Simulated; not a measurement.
# CsPb2Cl5: relaxation and properties, part 2 of 4

The task, for CsPb2Cl5: find the equilibrium cell and compute bands, density of states and charges.

DFT PBE, scalar-relativistic, plane waves, PAW.

## 3. Full relaxation

File input.yaml:

```yaml
crystal:
  lattice:
    - [-4.0535, 4.0535, 7.349]
    - [4.0535, -4.0535, 7.349]
    - [4.0535, 4.0535, -7.349]
  atoms:
    - { symbol: Cs, position: [0.25, 0.25, 0.0] }
    - { symbol: Cs, position: [0.75, 0.75, 0.0] }
    - { symbol: Pb, position: [0.33162, 0.16838, 0.5] }
    - { symbol: Pb, position: [0.16838, 0.66838, 0.83676] }
    - { symbol: Pb, position: [0.66838, 0.83162, 0.5] }
    - { symbol: Pb, position: [0.83162, 0.33162, 0.16324] }
    - { symbol: Cl, position: [0.2805, 0.4707, 0.5] }
    - { symbol: Cl, position: [0.4707, 0.9707, 0.1902] }
    - { symbol: Cl, position: [0.9707, 0.7805, 0.5] }
    - { symbol: Cl, position: [0.7805, 0.2805, 0.8098] }
    - { symbol: Cl, position: [0.2195, 0.7195, 0.1902] }
    - { symbol: Cl, position: [0.0293, 0.2195, 0.5] }
    - { symbol: Cl, position: [0.5293, 0.0293, 0.8098] }
    - { symbol: Cl, position: [0.7195, 0.5293, 0.5] }
    - { symbol: Cl, position: [0.0, 0.0, 0.0] }
    - { symbol: Cl, position: [0.5, 0.5, 0.0] }
basis:
  ecutwfc: 420
kpoints:
  mp_grid: { grid: [4, 4, 4] }
hamiltonian:
  xc: pbe
scf:
  occupations: { method: gaussian, width: 0.02 }
output:
  forces: true
  stress: true
  eigenvalues: true
relax:
  adjacent_minimum: "off"
  f_tol: 0.005
  max_steps: 80
  cell: { stress_tol: 0.05 }
```

Command:

```sh
> dft run input.yaml --threads 8 --pin off --max-ram 22528MiB --backend cpu --events-out ev --progress --plain --runs-dir out
```

The program printed:

```text
Warning: RAYON_NUM_THREADS=8 ignored (pool sized by the plan → 8); use --threads N
Engine: dft, x86_64-unknown-linux-gnu
Pseudopotentials: kind: paw
Pseudopotential: Cs, paw, valence charge 9, recommended cutoff 420 eV (normal), Cs.paw
Pseudopotential: Pb, paw, valence charge 14, recommended cutoff 420 eV (normal), Pb.paw
Pseudopotential: Cl, paw, valence charge 7, recommended cutoff 420 eV (normal), Cl.paw
Functional definition: PBE
  parameter kappa = 0.804
  parameter beta = 0.06672455060314922
  exchange = pbe_x(kappa = kappa, mu = beta*pi^2/3)
  correlation = pbe_c(beta = beta)
Crystal: 16 atoms, lattice volume = 483.002 Å³
Basis set: ecut = 420 eV, 9485 PW (Γ), exchange–correlation on 128×128×128 points (8 copies of the dense FFT grid, shifted against one another)
Bands: 88, of which v1, the nominal top of the filled ones, is band 72 counted from 1 (71 counted from 0)
Symmetry: 16 space group operations
Space group: I4/mcm (ITA 140), of the structure as read, at distance tolerance 7.8e-5 Å
k-points: 13 of 64
Non-local potential: Cs, projectors of the file, l = 0: 3, l = 1: 2, l = 2: 2, l = 3: 2
Non-local potential: Pb, projectors of the file, l = 0: 2, l = 1: 2, l = 2: 2, l = 3: 2
Non-local potential: Cl, projectors of the file, l = 0: 2, l = 1: 2, l = 2: 2
PAW form: soft (Blöchl's): semilocal exchange-correlation on the pseudo side does not see the compensation charge
PAW one-centre angular grid: Cs, 194 points (default); XC on 64 Gauss nodes
PAW one-centre angular grid: Pb, 590 points (default); XC on 64 Gauss nodes
PAW one-centre angular grid: Cl, 110 points (default); XC on 64 Gauss nodes
Initial density: superposition of atomic densities (neutral atoms: chi_scale 0, normalization atom), corrected by the library's trained network
Initial wavefunctions: pseudopotential atomic-orbital guess
Functional: x = pbe(κ = 0.804, μ = 0.2195149727645171), c = pbe(β = 0.06672455060314922)
SCF iter   1: F=—  HF=-69784.454299 eV  |F-HF|=—  |Δ(HF+E_count)|=         —  Δρ=9.57e-4  dr2=1.10e-2  ethr=1.77e-3  ⟨swp⟩=8.1  Hψ=5351  notcnv=0  defer=18
preconditioner: auto → Resta (q_TF=auto, 2.230 Å⁻¹)  ε∞=3.2  [insulator: Δε(μ)=3.822 eV  Ē_g=13.683 eV  σ=0.020 eV  W_gap=1.00  n_scr=88 (ndim 8)  ℏωp=20.3 eV  f_vac=0.077  D(μ)=0.00/eV (n_scr^D=0)  ε∞_Penn≈3.2]
SCF iter   2: F=—  HF=-69784.449984 eV  |F-HF|=—  |Δ(HF+E_count)|=   4.32e-3  Δρ=4.44e-4  dr2=1.94e-3  ethr=7.67e-6  ⟨swp⟩=2.2  Hψ=2326  notcnv=0  defer=91
SCF iter   3: F=—  HF=-69784.450054 eV  |F-HF|=—  |Δ(HF+E_count)|=   7.05e-5  Δρ=1.56e-4  dr2=1.69e-4  ethr=1.35e-6  ⟨swp⟩=2.0  Hψ=1574  notcnv=0  defer=91
SCF iter   4: F=—  HF=-69784.450074 eV  |F-HF|=—  |Δ(HF+E_count)|=   1.98e-5  Δρ=5.53e-5  dr2=2.70e-5  ethr=1.17e-7  ⟨swp⟩=2.0  Hψ=1898  notcnv=0  defer=91
SCF iter   5: F=—  HF=-69784.449813 eV  |F-HF|=—  |Δ(HF+E_count)|=   2.61e-4  Δρ=1.55e-5  dr2=1.42e-6  ethr=1.87e-8  ⟨swp⟩=2.0  Hψ=1663  notcnv=0  defer=91
SCF iter   6: F=-69784.449814 eV  HF=-69784.449814 eV  |F-HF|=3.82e-8  |Δ(HF+E_count)|=   8.70e-7  Δρ=3.24e-6  dr2=6.14e-8  ethr=6.94e-11  ⟨swp⟩=12.5  Hψ=7332  notcnv=0
SCF 1 converged in 6 iterations: F = -69784.449814 eV  dr2 = 6.14e-8
relax step   1: F+E_penalty+E_count = -69784.44981439 eV  Δ(F+E_penalty+E_count) = +0.000e0 eV  max|allowed force component| = 1.398e-1 eV/Å  Δτ_max = 0.0000 Å  P = +1.760 GPa  Ω = 483.002 Å³  (6 SCF iters, dr2 threshold 1.00e-7 eV, accepted)
Crystal: 16 atoms, lattice volume = 508.891 Å³
Basis set: ecut = 420 eV, 9997 PW (Γ), exchange–correlation on 128×128×128 points (8 copies of the dense FFT grid, shifted against one another)
Initial density: handed on by an earlier stage of this run
Initial wavefunctions: those handed on with the density
iter 1 solved again at ethr=2.07e-5 eV; its pass at ethr=3.10e-3 eV (dr2=2.98e-2 eV) is discarded
SCF iter   1: F=—  HF=-69784.601646 eV  |F-HF|=—  |Δ(HF+E_count)|=         —  Δρ=1.57e-3  dr2=2.75e-2  ethr=2.07e-5  ⟨swp⟩=4.2  Hψ=7208  notcnv=0
preconditioner: auto → Resta (q_TF=auto, 2.211 Å⁻¹)  ε∞=3.1  [insulator: Δε(μ)=3.837 eV  Ē_g=13.520 eV  σ=0.020 eV  W_gap=1.00  n_scr=88 (ndim 8)  ℏωp=19.8 eV  f_vac=0.091  D(μ)=0.00/eV (n_scr^D=0)  ε∞_Penn≈3.1]
SCF iter   2: F=—  HF=-69784.594700 eV  |F-HF|=—  |Δ(HF+E_count)|=   6.95e-3  Δρ=8.89e-4  dr2=8.27e-3  ethr=1.91e-5  ⟨swp⟩=3.6  Hψ=1925  notcnv=0
SCF iter   3: F=—  HF=-69784.592439 eV  |F-HF|=—  |Δ(HF+E_count)|=   2.26e-3  Δρ=2.34e-4  dr2=6.73e-4  ethr=5.75e-6  ⟨swp⟩=3.5  Hψ=1926  notcnv=0
SCF iter   4: F=—  HF=-69784.592135 eV  |F-HF|=—  |Δ(HF+E_count)|=   3.04e-4  Δρ=6.81e-5  dr2=3.55e-5  ethr=4.67e-7  ⟨swp⟩=2.0  Hψ=1828  notcnv=0
SCF iter   5: F=—  HF=-69784.592155 eV  |F-HF|=—  |Δ(HF+E_count)|=   1.97e-5  Δρ=1.82e-5  dr2=3.22e-6  ethr=2.47e-8  ⟨swp⟩=2.0  Hψ=1848  notcnv=0
SCF iter   6: F=-69784.592157 eV  HF=-69784.592156 eV  |F-HF|=1.64e-7  |Δ(HF+E_count)|=   1.25e-6  Δρ=4.77e-6  dr2=1.89e-7  ethr=1.11e-9  ⟨swp⟩=8.6  Hψ=5583  notcnv=0
SCF 2 converged in 6 iterations: F = -69784.592157 eV  dr2 = 1.89e-7
relax step   2: F+E_penalty+E_count = -69784.59215658 eV  Δ(F+E_penalty+E_count) = -1.423e-1 eV  max|allowed force component| = 3.366e-2 eV/Å  Δτ_max = 0.0266 Å  P = +0.207 GPa  Ω = 508.891 Å³  energy of the carried Pulay correction = -1.231e-3 eV  (6 SCF iters, dr2 threshold 1.60e-6 eV, accepted)
Crystal: 16 atoms, lattice volume = 518.959 Å³
Basis set: ecut = 420 eV, 10101 PW (Γ), exchange–correlation on 128×128×128 points (8 copies of the dense FFT grid, shifted against one another)
iter 1 solved again at ethr=8.50e-6 eV; its pass at ethr=3.10e-3 eV (dr2=1.22e-2 eV) is discarded
SCF iter   1: F=—  HF=-69784.619866 eV  |F-HF|=—  |Δ(HF+E_count)|=         —  Δρ=1.62e-3  dr2=1.20e-2  ethr=8.50e-6  ⟨swp⟩=5.4  Hψ=6311  notcnv=0
preconditioner: auto → Resta (q_TF=auto, 2.203 Å⁻¹)  ε∞=3.1  [insulator: Δε(μ)=3.819 eV  Ē_g=13.499 eV  σ=0.020 eV  W_gap=1.00  n_scr=96 (ndim 8)  ℏωp=19.6 eV  f_vac=0.099  D(μ)=0.00/eV (n_scr^D=0)  ε∞_Penn≈3.1]
SCF iter   2: F=—  HF=-69784.618345 eV  |F-HF|=—  |Δ(HF+E_count)|=   1.52e-3  Δρ=8.44e-4  dr2=3.92e-3  ethr=8.34e-6  ⟨swp⟩=1.1  Hψ=1145  notcnv=0
SCF iter   3: F=—  HF=-69784.617845 eV  |F-HF|=—  |Δ(HF+E_count)|=   5.00e-4  Δρ=1.60e-4  dr2=2.57e-4  ethr=2.72e-6  ⟨swp⟩=3.5  Hψ=1850  notcnv=0
SCF iter   4: F=—  HF=-69784.617557 eV  |F-HF|=—  |Δ(HF+E_count)|=   2.88e-4  Δρ=5.18e-5  dr2=2.04e-5  ethr=1.79e-7  ⟨swp⟩=2.0  Hψ=2016  notcnv=0
SCF iter   5: F=—  HF=-69784.617563 eV  |F-HF|=—  |Δ(HF+E_count)|=   5.73e-6  Δρ=1.51e-5  dr2=1.95e-6  ethr=1.41e-8  ⟨swp⟩=2.0  Hψ=1918  notcnv=0
SCF iter   6: F=-69784.617564 eV  HF=-69784.617564 eV  |F-HF|=1.07e-7  |Δ(HF+E_count)|=   3.72e-7  Δρ=3.77e-6  dr2=1.33e-7  ethr=3.38e-10  ⟨swp⟩=8.9  Hψ=5520  notcnv=0
SCF 3 converged in 6 iterations: F = -69784.617564 eV  dr2 = 1.33e-7
relax step   3: F+E_penalty+E_count = -69784.61756363 eV  Δ(F+E_penalty+E_count) = -2.541e-2 eV  max|allowed force component| = 1.624e-2 eV/Å  Δτ_max = 0.0511 Å  P = +0.012 GPa  Ω = 518.959 Å³  energy of the carried Pulay correction = -1.693e-3 eV  (6 SCF iters, dr2 threshold 4.87e-7 eV, accepted)
[... 11 lines left out ...]
relax step   4: F+E_penalty+E_count = -69784.62353043 eV  Δ(F+E_penalty+E_count) = -5.967e-3 eV  max|allowed force component| = 7.907e-3 eV/Å  Δτ_max = 0.0166 Å  P = -0.007 GPa  Ω = 522.326 Å³  energy of the carried Pulay correction = -1.845e-3 eV  (6 SCF iters, dr2 threshold 6.90e-8 eV, accepted)
[... 10 lines left out ...]
relax step   5: F+E_penalty+E_count = -69784.62446483 eV  Δ(F+E_penalty+E_count) = -9.344e-4 eV  max|allowed force component| = 2.409e-2 eV/Å  Δτ_max = 0.0047 Å  P = -0.052 GPa  Ω = 523.419 Å³  energy of the carried Pulay correction = -1.894e-3 eV  (6 SCF iters, dr2 threshold 2.31e-8 eV, accepted)
[... 11 lines left out ...]
relax step   6: F+E_penalty+E_count = -69784.62564300 eV  Δ(F+E_penalty+E_count) = -1.178e-3 eV  max|allowed force component| = 4.250e-4 eV/Å  Δτ_max = 0.0121 Å  P = -0.001 GPa  Ω = 524.725 Å³  energy of the carried Pulay correction = -1.953e-3 eV  (6 SCF iters, dr2 threshold 3.63e-8 eV, accepted)
Basis set: ecut = 420 eV, 10293 PW (Γ), exchange–correlation on 144×144×144 points (8 copies of the dense FFT grid, shifted against one another)
Initial wavefunctions: pseudopotential atomic-orbital guess (no wavefunctions were taken with the density)
iter 1 solved again at ethr=1.82e-7 eV; its pass at ethr=3.10e-3 eV (dr2=2.62e-4 eV) is discarded
SCF iter   1: F=—  HF=-69784.628039 eV  |F-HF|=—  |Δ(HF+E_count)|=         —  Δρ=7.73e-5  dr2=5.51e-6  ethr=1.82e-7  ⟨swp⟩=5.0  Hψ=8822  notcnv=0
preconditioner: auto → Resta (q_TF=auto, 2.199 Å⁻¹)  ε∞=3.1  [insulator: Δε(μ)=3.844 eV  Ē_g=13.494 eV  σ=0.020 eV  W_gap=1.00  n_scr=96 (ndim 8)  ℏωp=19.5 eV  f_vac=0.106  D(μ)=0.00/eV (n_scr^D=0)  ε∞_Penn≈3.1]
SCF iter   2: F=—  HF=-69784.627877 eV  |F-HF|=—  |Δ(HF+E_count)|=   1.62e-4  Δρ=3.81e-5  dr2=1.12e-6  ethr=3.83e-9  ⟨swp⟩=2.0  Hψ=1867  notcnv=0
SCF iter   3: F=—  HF=-69784.627916 eV  |F-HF|=—  |Δ(HF+E_count)|=   3.90e-5  Δρ=5.91e-6  dr2=3.28e-8  ethr=7.78e-10  ⟨swp⟩=2.0  Hψ=2047  notcnv=0
SCF iter   4: F=—  HF=-69784.627917 eV  |F-HF|=—  |Δ(HF+E_count)|=   7.13e-7  Δρ=2.82e-7  dr2=2.64e-10  ethr=2.28e-11  ⟨swp⟩=2.1  Hψ=2054  notcnv=0
SCF iter   5: F=-69784.627917 eV  HF=-69784.627917 eV  |F-HF|=1.16e-10  |Δ(HF+E_count)|=   1.47e-9  Δρ=7.14e-8  dr2=3.67e-11  ethr=1.00e-12  ⟨swp⟩=7.0  Hψ=4813  notcnv=0
SCF 7 converged in 5 iterations: F = -69784.627917 eV  dr2 = 3.67e-11
relax step   7: F+E_penalty+E_count = -69784.62791666 eV  Δ(F+E_penalty+E_count) = -2.274e-3 eV  max|allowed force component| = 4.095e-4 eV/Å  Δτ_max = 0.0000 Å  P = +0.001 GPa  Ω = 524.725 Å³  stress off target by 3.32e-3 GPa  SCF on the basis re-selected at this cell (its energy is not comparable with the rows above)  (5 SCF iters)
basis re-selected at this cell: Δ(F+E_penalty+E_count) = -2.274e-3 eV, ΔP = +0.002 GPa vs the last step (what re-selecting the basis moved, of the pressure what is left beyond the Pulay correction that the steps carried, after the strain that the cell walked since its last selection, with what the two solves' SCF thresholds leave and, on support functions, any second-order correction that the steps lacked; it is no measure of the basis error at this ecutwfc). The dense FFT grid was sized anew with the basis: this SCF ran on 72×72×72 points, the steps before it on 64×64×64, so part of this shift can come from that change (see relax.cell in the input reference). This SCF's stress stands 3.32e-3 GPa from its target on what of the cell is left free (relax.cell.stress_tol is 5.00e-2 GPa) and its largest allowed force component is 4.10e-4 eV/Å (relax.f_tol is 5.00e-3 eV/Å): within both
SCF converged after 5 iterations
Free energy (F): -69784.627917 eV
Harris-Foulkes:  -69784.627917 eV  (|F-HF|=1.16e-10)
Internal energy: -69784.627917 eV  (E = F + TS)
E sigma→0 (E₀):  -69784.627917 eV
Fermi energy:    4.571503 eV
--- Per-component energies (eV) ---
  E_band       = -761.141971
  E_kinetic    = 3035.523298
  E_local      = -9930.239902  (includes V_loc(G=0)·N_el)
  E_nonlocal   = 1745.128273
  E_hartree    = 3858.880616
  E_xc         = -2305.067521
  E_vxc        = -2003.975939  (∫ρ·V_xc dr)
  E_paw        = -58334.824316  (= ΣΔE_a)
  E_vpaw       = -1325.340090  (= ΣTr[D̂ρ^β])
  E_aug_tail   = 0.001085  (compensation charges beyond the density's cutoff)
  E_ewald      = -7854.029450
  E_smearing   = -0.000000  (= −TS)
  E_closure    = 0.000000  (closes the sum)
  Σ components = -69784.627917   (vs F -69784.627917, Δ=0.00e0)
--- Forces (eV/Å), atoms counted from 1 ---
  atom   1  Cs     0.00000000     0.00000000     0.00000000
  atom   2  Cs    -0.00000000     0.00000000     0.00000000
  atom   3  Pb     0.00011489    -0.00011489     0.00000000
  atom   4  Pb     0.00011489     0.00011489     0.00000000
  atom   5  Pb    -0.00011489     0.00011489    -0.00000000
  atom   6  Pb    -0.00011489    -0.00011489     0.00000000
  atom   7  Cl    -0.00039276     0.00039276     0.00040953
  atom   8  Cl    -0.00039276    -0.00039276     0.00040953
  atom   9  Cl     0.00039276    -0.00039276     0.00040953
  atom  10  Cl     0.00039276     0.00039276     0.00040953
  atom  11  Cl    -0.00039276    -0.00039276    -0.00040953
  atom  12  Cl    -0.00039276     0.00039276    -0.00040953
  atom  13  Cl     0.00039276     0.00039276    -0.00040953
  atom  14  Cl     0.00039276    -0.00039276    -0.00040953
  atom  15  Cl    -0.00000000    -0.00000000    -0.00000000
  atom  16  Cl    -0.00000000     0.00000000    -0.00000000
  max |Σ_I F_I| component: 9.76e-19 eV/Å
--- Stress (GPa, compression-positive) ---
        0.000064       0.000000       0.000000
        0.000000       0.000064       0.000000
        0.000000       0.000000       0.003324
  P = ⅓ Tr σ = 0.0012 GPa (0.012 kbar)
--- Band table (eV; the first three rows and the last of 13) ---
  k-point 0: bands = ["-16.5039", "-16.5002", "-12.7459", "-12.7411", "-12.6948", "-12.6948", "-12.6899", "-12.6830", "-12.6830", "-12.6589", "-12.6589", "-12.6573", "-12.6521", "-12.6447", "-12.6444", "-12.6401", "-12.6393", "-12.6393", "-12.6385", "-12.6250", "-12.5996", "-12.5996", "-10.8828", "-10.5260", "-10.3096", "-10.2676", "-10.2676", "-10.2613", "-10.1261", "-10.0495", "-10.0495", "-10.0276", "-3.8890", "-3.8226", "-3.8226", "-3.4408", "-3.3652", "-3.3461", "-3.3445", "-3.3445", "-3.3034", "-3.3034", "-0.1596", "-0.1596", "0.2618", "0.2784", "0.5821", "0.6998", "0.9637", "0.9875", "0.9875", "1.1782", "1.5439", "1.5439", "1.5684", "1.6267", "1.6267", "1.6767", "1.7888", "1.7888", "1.8065", "1.8544", "1.9167", "1.9167", "1.9314", "1.9777", "1.9777", "1.9795", "2.1883", "2.2721", "2.4307", "2.4307", "6.5126", "6.7187", "6.8591", "7.0055", "7.0825", "7.6469", "7.6469", "8.1475", "8.2550", "8.2550", "8.7712", "8.7712", "9.1723", "9.6094", "9.8238", "10.2228"]
  k-point 1: bands = ["-16.5030", "-16.5011", "-12.7380", "-12.7320", "-12.7111", "-12.6994", "-12.6956", "-12.6939", "-12.6852", "-12.6646", "-12.6536", "-12.6512", "-12.6495", "-12.6434", "-12.6431", "-12.6393", "-12.6378", "-12.6350", "-12.6281", "-12.6269", "-12.6021", "-12.5989", "-10.8081", "-10.6252", "-10.3779", "-10.3109", "-10.2110", "-10.1589", "-10.1191", "-10.1132", "-10.0451", "-10.0062", "-3.9243", "-3.8754", "-3.6373", "-3.5050", "-3.3681", "-3.3516", "-3.3443", "-3.3377", "-3.3119", "-3.2777", "-0.1145", "0.0844", "0.3746", "0.3843", "0.4811", "0.6035", "0.7087", "0.7413", "1.0834", "1.1679", "1.2015", "1.2885", "1.5722", "1.5964", "1.6225", "1.6908", "1.7328", "1.7932", "1.8042", "1.8486", "1.9230", "1.9723", "1.9767", "2.0205", "2.0752", "2.1492", "2.2124", "2.3395", "2.4231", "2.5897", "6.5575", "6.8890", "6.9890", "7.2513", "7.4795", "7.4851", "7.5753", "7.7180", "8.0286", "8.2841", "8.4171", "8.6464", "9.6994", "9.7189", "10.0326", "10.2975"]
  k-point 2: bands = ["-16.5021", "-16.5019", "-12.7312", "-12.7311", "-12.7033", "-12.7031", "-12.6958", "-12.6957", "-12.6931", "-12.6930", "-12.6458", "-12.6458", "-12.6414", "-12.6414", "-12.6411", "-12.6411", "-12.6323", "-12.6322", "-12.6322", "-12.6322", "-12.5979", "-12.5979", "-10.6900", "-10.6856", "-10.4392", "-10.4193", "-10.1601", "-10.1376", "-10.0905", "-10.0848", "-10.0407", "-10.0367", "-3.9783", "-3.9725", "-3.4025", "-3.3803", "-3.3799", "-3.3481", "-3.3439", "-3.3420", "-3.3408", "-3.3198", "-0.1118", "-0.0662", "0.2019", "0.2682", "0.5700", "0.6635", "0.6925", "0.7307", "0.8228", "1.0340", "1.4514", "1.5023", "1.5863", "1.6158", "1.6304", "1.6773", "1.6860", "1.7474", "1.7525", "1.7688", "1.8155", "1.9499", "2.0871", "2.0938", "2.1275", "2.1664", "2.4318", "2.4371", "2.4667", "2.5141", "6.4935", "6.5183", "7.0964", "7.1765", "7.3172", "7.3766", "7.7671", "7.8272", "8.2490", "8.4017", "8.5054", "8.5316", "9.6322", "9.9674", "10.0581", "10.2534"]
  k-point 12: bands = ["-16.5037", "-16.5004", "-12.7459", "-12.7410", "-12.6946", "-12.6946", "-12.6898", "-12.6831", "-12.6831", "-12.6589", "-12.6589", "-12.6573", "-12.6522", "-12.6447", "-12.6444", "-12.6401", "-12.6393", "-12.6393", "-12.6384", "-12.6250", "-12.5996", "-12.5996", "-10.8855", "-10.5231", "-10.3121", "-10.2815", "-10.2815", "-10.2711", "-10.1166", "-10.0341", "-10.0341", "-10.0248", "-3.8912", "-3.7894", "-3.7894", "-3.4822", "-3.4108", "-3.3515", "-3.3515", "-3.3421", "-3.3421", "-3.2497", "-0.1765", "-0.1765", "0.2532", "0.2842", "0.6359", "0.8165", "0.9823", "0.9875", "0.9944", "0.9944", "1.4063", "1.4969", "1.4969", "1.6233", "1.6233", "1.7048", "1.7469", "1.8209", "1.8247", "1.8495", "1.8495", "1.8711", "1.8711", "2.0614", "2.0614", "2.1938", "2.3026", "2.3203", "2.4385", "2.4385", "6.4943", "6.5326", "6.6303", "6.9615", "7.1865", "7.6818", "7.6818", "8.1721", "8.2378", "8.2378", "8.7085", "8.7085", "9.6975", "10.0529", "10.0799", "10.2835"]
--- Relaxed structure (6 steps of the walk, 6 accepted, 1 SCFs on fresh bases) ---
  F+E_penalty+E_count = -69784.62791666 eV   max|allowed force component| = 4.095e-4 eV/Å   (the final SCF, on the basis selected at the relaxed cell)
  cell:  # Å, volume = 524.7249 Å³
    - [-4.1145423203361515, 4.1145423203361515, 7.748696195013437]
    - [4.1145423203361515, -4.1145423203361515, 7.748696195013437]
    - [4.1145423203361515, 4.1145423203361515, -7.748696195013437]
  atoms:
    - { symbol: Cs, position: [0.24999999999999997, 0.24999999999999997, -3.3434136316928395e-21] }
    - { symbol: Cs, position: [0.7499999999999999, 0.7499999999999999, -3.3434136316925627e-21] }
    - { symbol: Pb, position: [0.33092221491620805, 0.16907778508379206, 0.5] }
    - { symbol: Pb, position: [0.16907778508379204, 0.669077785083792, 0.838155570167584] }
    - { symbol: Pb, position: [0.669077785083792, 0.8309222149162079, 0.5] }
    - { symbol: Pb, position: [0.8309222149162079, 0.3309222149162079, 0.16184442983241584] }
    - { symbol: Cl, position: [0.27514413165242346, 0.4663031940064284, 0.4999999999999999] }
    - { symbol: Cl, position: [0.4663031940064282, 0.9663031940064282, 0.19115906235400498] }
    - { symbol: Cl, position: [0.9663031940064282, 0.7751441316524231, 0.4999999999999999] }
    - { symbol: Cl, position: [0.7751441316524235, 0.27514413165242335, 0.808840937645995] }
    - { symbol: Cl, position: [0.2248558683475766, 0.7248558683475765, 0.19115906235400498] }
    - { symbol: Cl, position: [0.03369680599357157, 0.22485586834757654, 0.49999999999999994] }
    - { symbol: Cl, position: [0.5336968059935716, 0.03369680599357153, 0.808840937645995] }
    - { symbol: Cl, position: [0.7248558683475765, 0.5336968059935715, 0.4999999999999999] }
    - { symbol: Cl, position: [-8.607481682888522e-20, -2.56588912045244e-19, -3.3434136316935497e-21] }
    - { symbol: Cl, position: [0.49999999999999994, 0.49999999999999994, -3.3434136316933933e-21] }
```

It took 89 s on 8 threads of Intel Xeon at 2.50GHz (Skylake/Cascade Lake), shared host; peak memory 2.6 GiB.

Relaxation path:

```
step  energy from step 1 (eV/cell)  largest force component (eV/Å)  pressure (GPa)  volume (Å³)
   1                        0.0000                          0.1398            1.76       483.00
   2                       -0.1423                          0.0337            0.21       508.89
   3                       -0.1677                          0.0162            0.01       518.96
   4                       -0.1737                          0.0079           -0.01       522.33
   5                       -0.1747                          0.0241           -0.05       523.42
   6                       -0.1758                          0.0004            0.00       524.72
   7                       -0.1781                          0.0004            0.00       524.72
```

Step 1 is the start. Step 7 repeats the geometry before it on a plane-wave basis chosen anew for that cell, so its energy need not be comparable with the rows above.

Lengths and angles in the start's conventional setting:

|  | before | after | change |
| --- | --- | --- | --- |
| a (Å) | 8.107 | 8.229 | +1.5 % |
| b (Å) | 8.107 | 8.229 | +1.5 % |
| c (Å) | 14.698 | 15.497 | +5.4 % |
| volume (Å³/atom) | 30.19 | 32.80 | +8.6 % |
| shortest distance (Å) | 2.741 | 2.778 | +1.4 % |
| space group (0.01 Å) | I4/mcm | I4/mcm | same |

Forces and stress were held to the start's 16 operations: a distortion of lower symmetry was not tested.

[end of part 2 of 4]
